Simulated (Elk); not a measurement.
## Core levels of Zn

```
CELL_PARAMETERS angstrom
2.26817 -1.30849 0.00000
2.26817 1.30849 0.00000
-1.59172 0.00000 7.30041
ATOMIC_POSITIONS crystal
Zn 0.00000 0.00000 0.00000
Zn 0.22198 0.22198 0.66550
Zn 0.77802 0.77802 0.33450
```

Atoms are numbered in the order listed.

Structure from Materials Project entry mp-1187812 (possibly hypothetical), not relaxed further.

Theory: Elk 11.2.3 with local patches, DFT, PBE, all-electron APW+lo, Dirac cores, scalar-relativistic bands.

Sampling and basis: a Γ-centred 14×14×5 k mesh, Fermi–Dirac smearing of 0.0272 eV, R·Kmax = 8 on the mean sphere radius, lmax = 10, no spin polarisation; no run of a second program bears this one out, and levels, gaps and moments can depend on Elk's basis and start.

Levels are Kohn–Sham eigenvalues in eV below the Fermi level. Cores are solved by the Dirac equation on point nuclei, without Breit or QED terms; the bands are scalar-relativistic. These are initial-state values: measured binding energies are usually larger (except deep s levels of the heaviest atoms), while splittings and shifts carry over better.

Zn1 (sphere radius 2.27 bohr, 28.70 e inside): 1s 9520.8, 2s 1155.48, 2p1/2 1017.25, 2p3/2 993.38, 3s 126.63
Zn2 (sphere radius 2.27 bohr, 28.71 e inside): 1s 9520.8, 2s 1155.46, 2p1/2 1017.24, 2p3/2 993.36, 3s 126.61

Question: What are the spin–orbit splittings of the core shells of Zn1?

Answer: 2p 23.9 eV.

Shifts from these values (positive: deeper below the Fermi level) under changes of the run:

| change | Zn1 1s (eV) | Zn1 3s (eV) | Zn2 1s (eV) | Zn2 3s (eV) |
| --- | --- | --- | --- | --- |
| volume scaled by 0.96 | +0.09 | +0.10 | +0.08 | +0.10 |
| volume scaled by 0.99 | +0.02 | +0.03 | +0.02 | +0.02 |
| volume scaled by 1.02 | -0.04 | -0.05 | -0.04 | -0.05 |
| volume scaled by 1.06 | -0.13 | -0.15 | -0.12 | -0.14 |
| volume scaled by 0.94 | +0.13 | +0.15 | +0.12 | +0.15 |
| volume scaled by 0.98 | +0.04 | +0.05 | +0.04 | +0.05 |
| volume scaled by 1.01 | -0.02 | -0.03 | -0.02 | -0.02 |
| volume scaled by 1.04 | -0.09 | -0.10 | -0.08 | -0.10 |

Run times: 9 timed runs behind this (inputs of 3 atoms) took 2.5 to 4.6 min of wall time each (median 2.6 min), on one thread of Intel Xeon 6975P-C (Granite Rapids) or Intel Xeon Platinum 8488C (Sapphire Rapids). Launch command: `OMP_NUM_THREADS=1 elk`. The hosts were shared, so the times are rough.
